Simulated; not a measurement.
# SiTe2: the effect of functional

Crystal: SiTe2.

```
CELL_PARAMETERS angstrom
3.87501 0.00000 0.00000
-1.93750 3.35586 0.00000
0.00000 0.00000 7.21793
ATOMIC_POSITIONS crystal
Te 0.66667 0.33333 0.22659
Te 0.33333 0.66667 0.77341
Si 0.00000 0.00000 0.00000
```

The cell comes from a database or a generator and needn't be the stable form of this composition.

The cell isn't the ideal one: volume scaled by 1.06.

Alike in all runs:

```yaml
Program: an electronic-structure code
Task: single point
Potentials_or_basis: built-in PAW
k_mesh: 8 × 8 × 4
Occupations: fermi-dirac, width 0.05 eV
Spin: no spin polarisation
```

Task: One run gave: pressure -4.1 GPa; largest force 0.35 eV/Å. Which functional did it use?
A. PBEsol
B. LDA
C. r2SCAN

Result: A.

```tsv
functional	cutoff	pressure (GPa)	largest force (eV/Å)
LDA	420 eV (not typed: the program's choice for these potentials)	-5.0	0.41
PBEsol	420 eV (not typed: the program's choice for these potentials)	-4.1	0.35
r2SCAN	500 eV (not typed: the program's choice for these potentials)	-2.9	0.37
```

Caveats: the PAW data sets come from PBE, with cores solved anew for the run's functional, which leaves a small shift of forces and pressure; this functional lacks dispersion, which binds the layers, so the pressure and a relaxed spacing across them are unreliable (some runs).

Runs at the PBE level aren't shown here.

Wall-clock times with 3 atoms in the input: LDA single point, 3.2 s; PBEsol single point, 3.9 s; r2SCAN single point, 7.9 s. They ran on one thread of Intel Xeon at 2.3 GHz. The times give a sense of scale, and aren't a controlled comparison. The hosts were shared with other jobs. The program was a development build.
